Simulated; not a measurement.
Eu:

```
CELL_PARAMETERS angstrom
-2.30300 2.30300 2.30300
2.30300 -2.30300 2.30300
2.30300 2.30300 -2.30300
ATOMIC_POSITIONS crystal
Eu 0.00000 0.00000 0.00000
```

Base run:

```yaml
Program: an electronic-structure code
Functional: LDA
Potentials_or_basis: all-electron LAPW, scalar-relativistic
Cutoff: 158 eV (chosen from the basis error)
Basis_error_allowed: 0.001 eV/atom
k_mesh: 8 × 8 × 8
Occupations: fermi-dirac, width 0.05 eV
Spin: collinear spin, ferromagnetic start
Starting_moments: "[7.0] μB"
```

Its results: pressure -3.5 GPa; net moment 7.29 μB per cell; site moments Eu +7.15 μB.

Problem. After a change of settings the same cell gave: pressure -1.5 GPa; net moment 7.36 μB per cell; site moments Eu +7.19 μB. Which change was it?
A. functional from LDA to PBE
B. functional from LDA to r2SCAN
C. functional from LDA to PBEsol

Solution. A.

PBE binds less tightly than LDA, so the same cell stands under more pressure.

Caveats: an open f shell can end in a state above the lowest.

Wall times: LDA band structure, 3 s; PBE band structure, 3.3 s; PBEsol band structure, 3.4 s; r2SCAN band structure, 8.5 s. They ran on 2 threads of AMD EPYC 9R45 (Zen 5). The times give a sense of scale, and aren't a controlled comparison. The hosts were shared with other jobs. The program was a development build.
